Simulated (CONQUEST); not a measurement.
Rb3Bi:

```xyz
16
Lattice="6.4821 0.0000 0.0000 0.0000 11.2274 0.0000 0.0000 0.0000 11.4786" Properties=species:S:1:pos:R:3 pbc="T T T"
Bi    0.0000    7.4849    8.6089
Bi    3.2411    1.8712    8.6089
Bi    0.0000    3.7425    2.8696
Bi    3.2411    9.3562    2.8696
Rb    0.0000    7.4849    4.8028
Rb    3.2411    1.8712    4.8028
Rb    0.0000    0.0000    2.8696
Rb    3.2411    5.6137    2.8696
Rb    0.0000    3.7425   10.5421
Rb    3.2411    9.3562   10.5421
Rb    0.0000    0.0000    8.6089
Rb    3.2411    5.6137    8.6089
Rb    0.0000    3.7425    6.6758
Rb    3.2411    9.3562    6.6758
Rb    0.0000    7.4849    0.9365
Rb    3.2411    1.8712    0.9365
```

The cell comes from a database or a generator and needn't be the stable form of this composition.

```yaml
Program: CONQUEST 1.3
Task: single point
Functional: PBE
Potentials_or_basis: PseudoDojo NC PBE, DZP, grid cutoff 120 Ha
k_mesh: 4 × 3 × 3
Occupations: fermi-dirac, width 0.05 eV
Spin: no spin polarisation
```

On this cell: pressure 0.3 GPa; largest force 0.017 eV/Å; band gap on the k mesh none (metal or under the smearing width).

The same run follows on a disturbed copy (atoms moved at random, drawn with an rms of 0.05 Å):

```
Bi Rb
1.0
     6.48214    0.00000    0.00000
     0.00000   11.22739    0.00000
     0.00000    0.00000   11.47858
Bi Rb
4 12
Direct
  0.49877 0.17057 0.74963
  0.99877 0.67057 0.74963
  0.49526 0.83307 0.25008
  0.99526 0.33307 0.25008
  0.00085 0.66964 0.41892
  0.50085 0.16964 0.41892
  0.00100 0.99869 0.24365
  0.50100 0.49869 0.24365
  0.49990 0.82661 0.91712
  0.99990 0.32661 0.91712
  0.49550 0.50007 0.74849
  0.99550 0.00007 0.74849
  0.00508 0.33402 0.58103
  0.50508 0.83402 0.58103
  0.00626 0.66823 0.07788
  0.50626 0.16823 0.07788
```

Problem. What does the disturbed cell give?

Solution. The energy (extrapolated to zero smearing) moves by +1.2 meV/atom; pressure 0.3 GPa; largest force 0.088 eV/Å; band gap on the k mesh none (metal or under the smearing width).

Forces in eV/Å, atoms in the order of the input:
```
Bi  -0.012 -0.071 -0.011
Bi  -0.012 -0.071 -0.011
Bi   0.065 -0.012 -0.024
Bi   0.065 -0.012 -0.024
Rb  -0.006 -0.022 -0.019
Rb  -0.006 -0.022 -0.019
Rb  -0.038  0.030  0.039
Rb  -0.038  0.030  0.039
Rb   0.001  0.064  0.016
Rb   0.001  0.064  0.016
Rb   0.060  0.035 -0.017
Rb   0.060  0.035 -0.017
Rb  -0.040  0.014 -0.025
Rb  -0.040  0.014 -0.025
Rb  -0.042 -0.040  0.066
Rb  -0.042 -0.040  0.066
```

The forces don't sum to zero, so they hold noise of the program's grid.

Caveats: the box holds several primitive cells, so bands are folded and the points are those of the box's own zone; spin-orbit coupling is left out, which moves the levels of the heavy elements; the basis of atomic orbitals isn't converged, which shifts pressures, moduli and gaps.

Run times: of two timed runs behind this (PBE single point), the shorter took 2.8 min of wall time and the longer 3.1 min, on one thread of AMD EPYC 9R45 (Zen 5). Launch command: `OMP_NUM_THREADS=1 Conquest`. The hosts were shared with other jobs.
